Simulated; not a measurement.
BiSb:

```xyz
2
Lattice="2.2263 1.2854 3.9751 -2.2263 1.2854 3.9751 0.0000 -2.5707 3.9751" Properties=species:S:1:pos:R:3 pbc="T T T"
Bi    0.0000    0.0000    2.7663
Sb    0.0000    0.0000    9.1591
```

The cell comes from a database or a generator and needn't be the stable form of this composition.

| Quantity | Value |
| --- | --- |
| Program | unnamed code |
| Task | relaxation of cell and atoms |
| Functional | PBEsol |
| Potentials or basis | built-in PAW |
| Cutoff | 420 eV (not typed: the program's choice for these potentials) |
| k mesh | 7 × 7 × 7 |
| Occupations | fermi-dirac, width 0.05 eV |
| Spin | no spin polarisation |

At the start: volume 34.13 Å³/atom.

How do energy, volume and symmetry change on relaxing?

It ends after 6 steps and the volume is 32.19 Å³/atom (-5.7 %); space group R3m (No. 160, to 0.05 Å).

Step by step:
```
step  energy change (eV)  largest force (eV/Å)  volume (Å³)
   1              0.0000                0.0572        68.25
   2             -0.0204                0.1552        64.56
   3             -0.0273                0.0385        64.51
   4             -0.0293                0.0266        64.32
   5             -0.0294                0.0006        64.37
   6             -0.0287                0.0006        64.37
```

Final structure:
```
Bi Sb
1.0
     2.21754    1.28030    3.77904
    -2.21754    1.28030    3.77904
     0.00000   -2.56060    3.77904
Bi Sb
1 1
Cartesian
  0.0000 0.0000 2.6756
  0.0000 0.0000 8.6615
```

Caveat: the plane-wave basis is chosen anew once the cell has moved, so the energies of steps on either side of that aren't comparable; the PAW data sets come from PBE, with cores solved anew for the run's functional, which leaves a small shift of forces and pressure.

The PBEsol cell relaxation behind this (2 atoms in its input) took 24 s of wall time on 2 threads of Arm Neoverse V1, with a peak memory of 0.39 GiB. Launch command: `dft run input.yaml --threads 2 --pin off --max-ram 5632MiB --backend cpu --events-out ev --progress --plain --runs-dir out`. The host was shared, and the program was a development build.
